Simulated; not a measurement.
GdSi in the FeB-type structure

**The experiment.** The Crystallography Open Database holds a cell as deposited of orthorhombic GdSi (space group Pnma), temperature not stated (1990, doi:10.1107/S0108270189011820): axes, shortest first, 3.858, 5.753, 7.973 Å, 22.12 Å³/atom.

Computed with an electronic-structure code (plane waves, PAW, 420 eV cutoff): PBE, scalar-relativistic, collinear spin, Γ-centred 4×8×6 mesh, 0.05 eV Gaussian smearing. The datasets are the program's generated set soft_2.

```cif
data_structure
_symmetry_space_group_name_H-M 'Pnma'
_symmetry_Int_Tables_number 62
_cell_length_a 7.9879
_cell_length_b 3.8790
_cell_length_c 5.7615
_cell_angle_alpha 90.000
_cell_angle_beta 90.000
_cell_angle_gamma 90.000
_cell_volume 178.52
loop_
_atom_site_label
_atom_site_type_symbol
_atom_site_symmetry_multiplicity
_atom_site_Wyckoff_symbol
_atom_site_fract_x
_atom_site_fract_y
_atom_site_fract_z
_atom_site_occupancy
Gd1 Gd 4 c 0.82068 0.25000 0.11480 1
Si1 Si 4 c 0.96415 0.25000 0.62544 1
```

The start was a prototype's sites filled with these elements; the Crystallography Open Database holds the compound in this structure.

Magnetic state: ferromagnetic, site spin moments Gd 7.05 μB.

The cell above was scaled in volume, and shape and atoms were relaxed at each volume within its symmetry. Energies are counted from the cell above.

| V (Å³/atom) | ΔE (meV/atom) | P (GPa) | largest moment (μB) |
| --- | --- | --- | --- |
| 21.09 | 19.1 | 5.2 | 7.05 |
| 21.42 | 9.8 | 3.7 | 7.05 |
| 21.87 | 2.4 | 1.7 | 7.05 |
| 22.32 | 0.0 | 0.0 | 7.05 |
| 22.76 | 2.2 | -1.6 | 7.05 |
| 23.21 | 8.6 | -3.0 | 7.05 |
| 23.88 | 25.0 | -4.8 | 7.05 |
| 24.55 | 48.4 | -6.4 | 7.05 |

**Question.** What do the points give for the equilibrium volume, the bulk modulus and its pressure derivative (third-order Birch–Murnaghan)?

**Answer.** V0 = 22.31 Å³/atom, B0 = 82 GPa, B0′ = 4.3.

B0·V0 = 82.2 GPa × 22.31 Å³ = 11.45 eV/atom sets the scale: near the minimum ΔE ≈ ½ B0 V0 x², with x = V/V0 − 1, and a pressure of 0.8 GPa squeezes the volume by about 1 %. At the ends of the curve: x = −5.5 % predicts 17.3 meV/atom and the run gives 19.1; x = +10.0 % predicts 57.4 meV/atom and the run gives 48.4. The lopsidedness is anharmonic: atoms resist being pushed together more than being pulled apart.

**Comparison.** The computed cell (3.879, 5.762, 7.988 Å, 22.32 Å³/atom) differs from the database's by +0.9 % in volume, about +0.3 % in length. PBE usually overestimates volumes by a few per cent.

Without a U the 4f levels of Gd lie too near the Fermi level, so their share of the states there, and what hangs on it, is overstated. These numbers lack spin–orbit coupling. The run wasn't fully tested for a lower electronic state. Site moments are of spin, integrated over atomic spheres. The run is a metal.

Timing: 8 of the runs behind this (inputs of 8 atoms) took 2.4 to 3.1 min of wall time each (median 2.7 min), on 4 threads of Arm Neoverse V1. Launch command: `dft run input.yaml --threads 4 --pin off --max-ram 8192MiB --backend cpu --events-out ev --progress --plain --runs-dir out`. The hosts were shared, so the times are rough. The program was a development build.
